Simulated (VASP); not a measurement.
# AlAs (P6_3mc) in VASP: notebook

The runs below take AlAs through single point, with RPBE.

Everything below comes from runs of VASP 6.6.1. Logs are shortened: lines on timing, memory, paths and dates and some standing lists are left out, and cuts for length are marked.

## Step 1: The structure

The structure is hexagonal, space group P6_3mc (No. 186). Conventional cell: a = 4.002 Å, b = 4.002 Å, c = 6.578 Å, α = 90.00°, β = 90.00°, γ = 120.00°. Around As (site symmetry 3m) lie 4 Al at 2.45 to 2.46 Å. Around Al (site symmetry 3m) lie 4 As at 2.45 to 2.46 Å.

Measurements of this composition are mostly on another form, of space group No. 216.

## Step 2: Single point, RPBE

INCAR

```
PREC = Accurate
ENCUT = 520
EDIFF = 1E-6
ISMEAR = 0
SIGMA = 0.05
LREAL = False
LASPH = True
NELM = 80
ALGO = Fast
ISIF = 2
LWAVE = False
LCHARG = False
GGA = RP
```

KPOINTS

```
Automatic mesh
0
Gamma
  8 8 4
```

POSCAR

```
AlAs
1.0
    4.0023940520      0.0000000000      0.0000000000
   -2.0011970260      3.4661749250      0.0000000000
    0.0000000000      0.0000000000      6.5778050000
As Al
2 2
Direct
    0.6666666667      0.3333333333      0.8753170000
    0.3333333333      0.6666666667      0.3753170000
    0.6666666667      0.3333333333      0.5006830000
    0.3333333333      0.6666666667      0.0006830000
```

Potentials or basis: VASP PAW PBE potentials, release 64 (As, Al).

On the command line:

```
$ cat potpaw_PBE.64/As/POTCAR potpaw_PBE.64/Al/POTCAR > POTCAR
$ mpirun -np 1 vasp_std > vasp.out
```

OUTCAR:

```text
PREC = Accurate
   ENCUT = 520
   EDIFF = 1E-6
   ISMEAR = 0
   LREAL = False
   LASPH = True
   NELM = 80
   ISIF = 2
   GGA = RP

 ion  position               nearest neighbor table
   1  0.667  0.333  0.875-   4 2.45   4 2.45   4 2.45   3 2.46
   2  0.333  0.667  0.375-   3 2.45   3 2.45   3 2.45   4 2.46
   3  0.667  0.333  0.501-   2 2.45   2 2.45   2 2.45   1 2.46
   4  0.333  0.667  0.001-   1 2.45   1 2.45   1 2.45   2 2.46

  LATTYP: Found a hexagonal cell.
 ALAT       =     4.0023940520
 C/A-ratio  =     1.6434676133

  Lattice vectors:

 A1 = (   4.0023940520,   0.0000000000,   0.0000000000)
 A2 = (  -2.0011970260,   3.4661749250,   0.0000000000)
 A3 = (   0.0000000000,   0.0000000000,   6.5778050000)

Analysis of symmetry for initial positions (statically):
=====================================================================
 Subroutine PRICEL returns:
 Original cell was already a primitive cell.

 Routine SETGRP: Setting up the symmetry group for a
 hexagonal supercell.

 Subroutine GETGRP returns: Found 12 space group operations
 (whereof  6 operations were pure point group operations)
 out of a pool of 24 trial point group operations.

The static configuration has the point symmetry C_3v.
 The point group associated with its full space group is C_6v.

Analysis of symmetry for dynamics (positions and initial velocities):
=====================================================================
 Subroutine PRICEL returns:
 Original cell was already a primitive cell.

 Routine SETGRP: Setting up the symmetry group for a
 hexagonal supercell.

 Subroutine GETGRP returns: Found 12 space group operations
 (whereof  6 operations were pure point group operations)
 out of a pool of 24 trial point group operations.

The dynamic configuration has the point symmetry C_3v.
 The point group associated with its full space group is C_6v.

 Subroutine INISYM returns: Found 12 space group operations
 (whereof  6 operations are pure point group operations),
 and found     1 'primitive' translations

----------------------------------------------------------------------------------------

                                     Primitive cell

  volume of cell :      91.2539

  direct lattice vectors                    reciprocal lattice vectors
     4.002394052  0.000000000  0.000000000     0.249850461  0.144251231  0.000000000
    -2.001197026  3.466174925  0.000000000     0.000000000  0.288502462  0.000000000
     0.000000000  0.000000000  6.577805000     0.000000000  0.000000000  0.152026398

  length of vectors
     4.002394052  4.002394052  6.577805000     0.288502462  0.288502462  0.152026398

  position of ions in fractional coordinates (direct lattice)
     0.666666667  0.333333333  0.875317000
     0.333333333  0.666666667  0.375317000
     0.666666667  0.333333333  0.500683000
     0.333333333  0.666666667  0.000683000

  ion indices of the primitive-cell ions
   primitive index   ion index
                 1           1
                 2           2
                 3           3
                 4           4

----------------------------------------------------------------------------------------

 KPOINTS: Automatic mesh

Automatic generation of k-mesh.
 Grid dimensions read from file:
 generate k-points for:    8    8    4

 Generating k-lattice:

  Cartesian coordinates                     Fractional coordinates (reciprocal lattice)
     0.031231308  0.018031404  0.000000000     0.125000000  0.000000000  0.000000000
     0.000000000  0.036062808  0.000000000     0.000000000  0.125000000  0.000000000
     0.000000000  0.000000000  0.038006599     0.000000000  0.000000000  0.250000000

  Length of vectors
     0.036062808  0.036062808  0.038006599

  Shift w.r.t. Gamma in fractional coordinates (k-lattice)
     0.000000000  0.000000000  0.000000000

 Subroutine IBZKPT returns following result:
 ===========================================

 Found     30 irreducible k-points:

 Following reciprocal coordinates:
            Coordinates               Weight
  0.000000  0.000000  0.000000      1.000000
  0.125000  0.000000  0.000000      6.000000
  0.250000  0.000000  0.000000      6.000000
  0.375000  0.000000  0.000000      6.000000
  0.500000  0.000000  0.000000      3.000000
  0.125000  0.125000  0.000000      6.000000
[... 16 lines left out ...]
  0.250000  0.000000  0.500000      6.000000
  0.375000  0.000000  0.500000      6.000000
 [... further k-points ...]
   k-points           NKPTS =     30   k-points in BZ     NKDIM =     30   number of bands    NBANDS=     12
   number of dos      NEDOS =    301   number of ions     NIONS =      4
   total plane-waves  NPLWV =  45000
   dimension x,y,z NGX =    30 NGY =   30 NGZ =   50
   dimension x,y,z NGXF=    60 NGYF=   60 NGZF=  100
   ions per type =               2   2
   NGX,Y,Z   is equivalent  to a cutoff of  12.46, 12.46, 12.64 a.u.
   NGXF,Y,Z  is equivalent  to a cutoff of  24.92, 24.92, 25.27 a.u.
 SYSTEM =  unknown system
   PREC   = accura    normal or accurate (medium, high low for compatibility)
   ISTART =      0    job   : 0-new  1-cont  2-samecut
   ICHARG =      2    charge: 1-file 2-atom 10-const
   ISPIN  =      1    spin polarized calculation?
   LNONCOLLINEAR =      F non collinear calculations
   LSORBIT =      F    spin-orbit coupling
   LASPH  =      T    aspherical Exc in radial PAW
   ENCUT  =  520.0 eV  38.22 Ry    6.18 a.u.   7.44  7.44 12.23*2*pi/ulx,y,z
   NELM   =     80;   NELMIN=  2; NELMDL= -5     # of ELM steps
   EDIFF  = 0.1E-05   stopping-criterion for ELM
   LREAL  =      F    real-space projection
   EDIFFG = 0.1E-04   stopping-criterion for IOM
   NSW    =      0    number of steps for IOM
   IBRION =     -1    ionic relax: 0-MD 1-quasi-New 2-CG
   NFREE  =      0    steps in history (QN), initial steepest desc. (CG)
   ISIF   =      2    stress and relaxation
   ISYM   =      2    0-nonsym 1-usesym 2-fastsym
   POTIM  = 0.5000    time-step for ionic-motion
   TEBEG  =    0.0;   TEEND  =   0.0 temperature during run
   PSTRESS=    0.0 pullay stress
   NELECT =      16.0000    total number of electrons
   NUPDOWN=      -1.0000    fix difference up-down
   EMIN   =  10.00;   EMAX   =-10.00  energy-range for DOS
   EFERMI =   0.00;   METHOD = LEGACY
   ISMEAR =     0;   SIGMA  =   0.05  broadening in eV -4-tet -1-fermi 0-gaus
   EFERMI_NEDOS =   21; number of points for ismear=-14 and -15
   IALGO  =     68    algorithm
   IMIX   =      4    mixing-type and parameters
     AMIX     =   0.40;   BMIX     =  1.00
     AMIX_MAG =   1.60;   BMIX_MAG =  1.00
  volume/ion in A,a.u.               =      22.81       153.95
  Fermi-wavevector in a.u.,A,eV,Ry     =   0.916286  1.731529 11.423180  0.839580
  Thomas-Fermi vector in A             =   2.041124
   LORBIT       =      0    0 simple, 1 ext, 2 COOP (PROOUT), +10 PAW based schemes
   GGA     = RP    functional components
   LHFCALC =     F    Hartree Fock is set to
   AEXX    =    0.0000 exact exchange contribution
   IVDW    =     0    specifies the selected vdW correction
   LEPSILON=     F    determine dielectric tensor
   LRPA    =     F    only Hartree local field effects (RPA)
 non-spin polarized calculation
 RMM-DIIS sequential band-by-band and
 Gauss-broadening in eV      SIGMA  =   0.05
  energy-cutoff  :      520.00
  volume of cell :       91.25
 maximum number of plane-waves:      2515
 NGX is ok and might be reduce to    30
   NGX = 15   NGY = 15   NGZ = 25

 number of electron      16.0000000 magnetization

 Free energy of the ion-electron system (eV)
  ---------------------------------------------------
  ext. energy  EPLUGINS =         0.00000000
  ---------------------------------------------------
  free energy    TOTEN  =       -17.56605550 eV

  energy without entropy =      -17.56605550  energy(sigma->0) =      -17.56605550

 E-fermi :   4.2277     XC(G=0):  -8.8874

 val. band max:        4.0250738362   @ k =   0.0000   0.0000   0.0000
 cond. band min:       5.8513862208   @ k =   0.5000   0.0000   0.0000
 fundamental gap:      1.8263123846
 Fermi energy:         4.2276675701

 k-point     1 :       0.0000    0.0000    0.0000
  band No.  band energies     occupation
      1      -7.8804      2.00000
      2      -6.4743      2.00000
      3      -1.5976      2.00000
      4       3.0536      2.00000
      5       3.0536      2.00000
      6       3.9024      2.00000
      7       4.0251      2.00000
      8       4.0251      2.00000
      9       5.8972      0.00000
     10       6.1877      0.00000
     11       8.0294      0.00000
     12       8.0300      0.00000

 k-point     2 :       0.1250    0.0000    0.0000
  band No.  band energies     occupation
      1      -7.7449      2.00000
      2      -6.3773      2.00000
      3      -1.4795      2.00000
      4       2.0264      2.00000
      5       2.7869      2.00000
      6       2.9189      2.00000
      7       3.7537      2.00000
      8       3.8832      2.00000
      9       6.6739      0.00000
     10       6.9816      0.00000
     11       7.9868      0.00000
     12       8.3606      0.00000

 k-point     3 :       0.2500    0.0000    0.0000
  band No.  band energies     occupation
      1      -7.3631      2.00000
      2      -6.1373      2.00000
      3      -1.2181      2.00000
      4       0.6291      2.00000
      5       1.3141      2.00000
      6       2.2978      2.00000
      7       3.2519      2.00000
      8       3.5389      2.00000
      9       6.4614      0.00000
     10       7.4885      0.00000
     11       8.2931      0.00000
     12       8.8413      0.00000
[... 286 lines left out ...]
 k-point    23 :       0.2500    0.0000    0.5000
  band No.  band energies     occupation
      1      -6.8457      2.00000
      2      -6.8457      2.00000
      3      -0.0739      2.00000
      4      -0.0739      2.00000
      5       2.0332      2.00000
      6       2.0332      2.00000
      7       2.8200      2.00000
      8       2.8200      2.00000
      9       6.8111      0.00000
     10       6.8111      0.00000
     11       8.5892      0.00000
     12       8.5892      0.00000

 k-point    24 :       0.3750    0.0000    0.5000
  band No.  band energies     occupation
      1      -6.4239      2.00000
      2      -6.4239      2.00000
      3      -1.0447      2.00000
      4      -1.0447      2.00000
      5       2.1427      2.00000
      6       2.1427      2.00000
      7       2.4669      2.00000
      8       2.4669      2.00000
      9       6.2574      0.00000
     10       6.2574      0.00000
     11       7.6271      0.00000
     12       7.6271      0.00000

 [... further k-points ...]
[... 5 lines left out ...]
  --------------------------------------------------------------------------------------
  -------------------------------------------------------------------------------------
  Total        2.1567732      2.1567732      2.1181242      0.0000000     -0.0000000      0.0000000
  in kB       37.8672481     37.8672481     37.1886744      0.0000000     -0.0000000      0.0000000
  external PRESSURE =      37.6410568 kB  Pullay stress =       0.0000000 kB

 VOLUME and BASIS-vectors are now :
 -----------------------------------------------------------------------------
  energy-cutoff  :      520.00
  volume of cell :       91.25
      direct lattice vectors                 reciprocal lattice vectors
     4.002394052  0.000000000  0.000000000     0.249850461  0.144251231  0.000000000
    -2.001197026  3.466174925  0.000000000     0.000000000  0.288502462  0.000000000
     0.000000000  0.000000000  6.577805000     0.000000000  0.000000000  0.152026398

 POSITION                                       TOTAL-FORCE (eV/Angst)
 -----------------------------------------------------------------------------------
      2.00120      1.15539      5.75766         0.000000      0.000000     -0.010966
     -0.00000      2.31078      2.46876        -0.000000      0.000000     -0.010966
      2.00120      1.15539      3.29340         0.000000      0.000000      0.010966
     -0.00000      2.31078      0.00449         0.000000      0.000000      0.010966
 -----------------------------------------------------------------------------------
    total drift:                               -0.000000     -0.000000      0.000628

  FREE ENERGIE OF THE ION-ELECTRON SYSTEM (eV)
  ---------------------------------------------------
  free  energy   TOTEN  =       -17.5660554968 eV

  energy  without entropy=      -17.5660554967  energy(sigma->0) =      -17.56605550
```

Wall time 16 s (1 thread of Intel Xeon 6975P-C (Granite Rapids), shared host); peak memory 0.21 GiB.

What came out:

```yaml
Free_energy: -17.5661 eV
Pressure: 3.8 GPa
Largest_force: 0.011 eV/Å
Band_gap_on_the_k_mesh: 1.83 eV, indirect (least direct gap 1.87 eV)
```

Forces in eV/Å, atoms in the order of the input:
```
As   0.000  0.000 -0.011
As   0.000  0.000 -0.011
Al   0.000  0.000  0.011
Al   0.000  0.000  0.011
```

Caveat: the PAW data sets were made with another functional, which shifts forces and pressure a little.

## Step 3: Single point, RPBE

run.py

```python
from ase import Atoms
from ase.calculators.vasp import Vasp
from ase.dft.bandgap import bandgap

atoms = Atoms(
    ['As', 'As', 'Al', 'Al'],
    cell=[[4.002394052, 0.0, 0.0], [-2.001197026, 3.466174925, 0.0], [0.0, 0.0, 6.577805]],
    scaled_positions=[[0.6666666667, 0.3333333333, 0.875317], [0.3333333333, 0.6666666667, 0.375317], [0.6666666667, 0.3333333333, 0.500683], [0.3333333333, 0.6666666667, 0.000683]],
    pbc=True,
)
calc = Vasp(
    directory='calc',
    xc='rpbe',
    pp='PBE',
    setups='materialsproject',
    prec='Accurate',
    encut=520,
    ediff=1e-06,
    ismear=0,
    sigma=0.05,
    lreal=False,
    lasph=True,
    nelm=60,
    algo='Fast',
    isif=2,
    lwave=False,
    lcharg=False,
    kpts=[8, 8, 4],
    gamma=True,
    nbands=16,
)
atoms.calc = calc

print('energy (eV):', atoms.get_potential_energy())
print('free energy (eV):', atoms.get_potential_energy(force_consistent=True))
print('forces (eV/A):')
print(atoms.get_forces())
print('stress (eV/A^3, Voigt):', atoms.get_stress())
print('Fermi level (eV):', calc.get_fermi_level())
gap, top, bottom = bandgap(calc)
print('band gap (eV):', gap, 'from (spin, k, band)', top, 'to', bottom)
```

Potentials or basis: VASP PAW PBE potentials, release 64 (As, Al).

On the command line:

```
$ python run.py
```

It took 23 s on 1 thread of Intel Xeon 6975P-C (Granite Rapids), shared host; peak memory 0.22 GiB.

Results (log left out):

```
Free energy            : -17.5661 eV
Pressure               : 3.8 GPa
Largest force          : 0.011 eV/Å
Band gap on the k mesh : 1.83 eV, indirect (least direct gap 1.87 eV)
```

Forces on the atoms (eV/Å):
```
As   0.000  0.000 -0.011
As   0.000  0.000 -0.011
Al   0.000  0.000  0.011
Al   0.000  0.000  0.011
```

Levels at points of the mesh, in eV from the valence-band top:
```
           k point  band 6  band 7  band 8  band 9  band 10  band 11
(0.00, 0.00, 0.00)   -0.12    0.00    0.00    1.87     2.16     4.00
(0.50, 0.00, 0.00)   -2.24   -2.04   -0.91    1.83     3.10     3.88
(0.00, 0.00, 0.50)   -0.54   -0.54   -0.54    2.64     2.64     4.58
(0.50, 0.00, 0.50)   -1.74   -1.69   -1.69    2.03     2.03     3.17
```

Caveat: the PAW data sets were made with another functional, which shifts forces and pressure a little. A k mesh can miss the band edges.
